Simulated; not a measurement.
Field gradients at the nuclei in VInTe2O8

The cell is a measured structure from the Crystallography Open Database (COD), its atoms then relaxed with PBE in this cell.

```
V In Te O
1.0
     7.89670    0.00000    0.00000
     0.00000    5.13880    0.00000
    -6.66700    0.00000   16.66569
V In Te O
4 4 8 32
Direct
  0.71092 0.70127 0.07421
  0.28908 0.20127 0.42579
  0.28908 0.29873 0.92579
  0.71092 0.79873 0.57421
  0.02387 0.21309 0.17477
  0.97613 0.71309 0.32523
  0.97613 0.78691 0.82523
  0.02387 0.28691 0.67477
  0.35406 0.72979 0.28032
  0.64594 0.22979 0.21968
  0.64594 0.27021 0.71968
  0.35406 0.77021 0.78032
  0.20595 0.64532 0.06822
  0.79405 0.14532 0.43178
  0.79405 0.35468 0.93178
  0.20595 0.85468 0.56822
  0.27383 0.01769 0.21048
  0.72617 0.51769 0.28952
  0.72617 0.98231 0.78952
  0.27383 0.48231 0.71048
  0.03384 0.37912 0.06681
  0.96616 0.87912 0.43319
  0.96616 0.62088 0.93319
  0.03384 0.12088 0.56681
  0.75816 0.42981 0.14157
  0.24184 0.92981 0.35843
  0.24184 0.57019 0.85843
  0.75816 0.07019 0.64157
  0.88171 0.05439 0.24776
  0.11829 0.55439 0.25224
  0.11829 0.94561 0.75224
  0.88171 0.44561 0.74776
  0.90130 0.88570 0.09471
  0.09870 0.38570 0.40529
  0.09870 0.11430 0.90529
  0.90130 0.61430 0.59471
  0.36406 0.54304 0.17670
  0.63594 0.04304 0.32330
  0.63594 0.45696 0.82330
  0.36406 0.95696 0.67670
  0.34795 0.41670 0.02753
  0.65205 0.91670 0.47247
  0.65205 0.58330 0.97247
  0.34795 0.08330 0.52753
  0.54942 0.87677 0.08542
  0.45058 0.37677 0.41458
  0.45058 0.12323 0.91458
  0.54942 0.62323 0.58542
```

Atom numbers follow the list; atoms alike are taken as one site, whose name carries the number of the first.

Method: Kohn–Sham DFT, PBE, plane waves and PAW, scalar-relativistic, 420 eV cutoff, Γ-centred 3×4×2 k-points, Fermi–Dirac smearing 0.02 eV.

V_zz is the principal component of the electric field gradient with the largest magnitude, η = (V_xx − V_yy)/V_zz and C_Q = eQV_zz/h. Directions are in the Cartesian axes of the cell vectors above, for the atom listed; none is given where the gradient is under 0.02 or η is above 0.95.

(1) What field gradients does the calculation give at each kind of site?

Results:

(1) 

```json
{"site": "V", "first atom": "1", "first shell": "4 O at 1.63–1.81 Å", "V_zz (10²¹ V/m²)": "-3.06", "η": "0.88", "direction of V_zz (x, y, z)": "0.92 -0.23 -0.32"}
{"site": "In", "first atom": "5", "first shell": "6 O at 2.09–2.25 Å", "V_zz (10²¹ V/m²)": "-3.19", "η": "0.77", "direction of V_zz (x, y, z)": "0.84 -0.52 -0.16"}
{"site": "Te9", "first atom": "9", "first shell": "4 O at 1.89–2.18 Å; also 1 O at 2.62 Å", "V_zz (10²¹ V/m²)": "-48.3", "η": "0.43", "direction of V_zz (x, y, z)": "0.58 -0.41 0.70"}
{"site": "Te13", "first atom": "13", "first shell": "3 O at 1.92–1.95 Å; also 1 O at 2.46 Å", "V_zz (10²¹ V/m²)": "-44.9", "η": "0.02", "direction of V_zz (x, y, z)": "0.04 0.96 -0.27"}
{"site": "O17", "first atom": "17", "first shell": "1 Te at 1.89 Å, 1 In at 2.09 Å, angle 129°", "V_zz (10²¹ V/m²)": "11.59", "η": "0.55", "direction of V_zz (x, y, z)": "-0.29 0.74 -0.61"}
{"site": "O21", "first atom": "21", "first shell": "1 Te at 1.92 Å, 1 In at 2.15 Å; also 1 Te at 2.46 Å, 1 V at 3.08 Å", "V_zz (10²¹ V/m²)": "10.39", "η": "0.77", "direction of V_zz (x, y, z)": "0.71 0.70 -0.04"}
{"site": "O25", "first atom": "25", "first shell": "1 V at 1.79 Å, 1 Te at 2.18 Å, 1 In at 2.25 Å", "V_zz (10²¹ V/m²)": "-4.95", "η": "0.99", "direction of V_zz (x, y, z)": "–"}
{"site": "O29", "first atom": "29", "first shell": "1 Te at 1.96 Å, 2 In at 2.18–2.19 Å", "V_zz (10²¹ V/m²)": "-9.89", "η": "0.87", "direction of V_zz (x, y, z)": "0.11 0.61 0.79"}
{"site": "O33", "first atom": "33", "first shell": "1 V at 1.70 Å, 1 In at 2.19 Å, angle 135°; also 1 Te at 2.90 Å", "V_zz (10²¹ V/m²)": "2.68", "η": "0.86", "direction of V_zz (x, y, z)": "0.60 0.58 0.55"}
{"site": "O37", "first atom": "37", "first shell": "2 Te at 1.95–2.12 Å, angle 122°; also 1 Te at 2.62 Å, 1 In at 3.17 Å", "V_zz (10²¹ V/m²)": "10.83", "η": "0.74", "direction of V_zz (x, y, z)": "0.12 -0.09 0.99"}
{"site": "O41", "first atom": "41", "first shell": "1 V at 1.81 Å, 1 Te at 1.94 Å, angle 128°", "V_zz (10²¹ V/m²)": "10.34", "η": "0.26", "direction of V_zz (x, y, z)": "0.65 -0.62 -0.44"}
{"site": "O45", "first atom": "45", "first shell": "1 V at 1.63 Å; also 2 Te at 2.87–2.88 Å", "V_zz (10²¹ V/m²)": "-1.56", "η": "0.25", "direction of V_zz (x, y, z)": "0.05 0.99 0.14"}
```

At Te13 V_zz stands upright on the plane through its three neighbours (within 11°). At O17 V_zz points along the shorter of its two bonds, to Te (within 12°). At O41 V_zz points along the longer of its two bonds, to Te (within 7°).

Without spin–orbit coupling the gradients at and beside Te can be off by some per cent, at some sites by more. Where η is near 1 the sign of V_zz means little.

The relaxation (8 steps) took 7.3 min of wall time (29 min of CPU time) and 4.5 GiB at its peak, on 4 threads of Arm Neoverse V2 (aarch64; 8 cores open to the job, memory cap 8.0 GiB, no GPU), a shared host with a load of 0.5 a core.
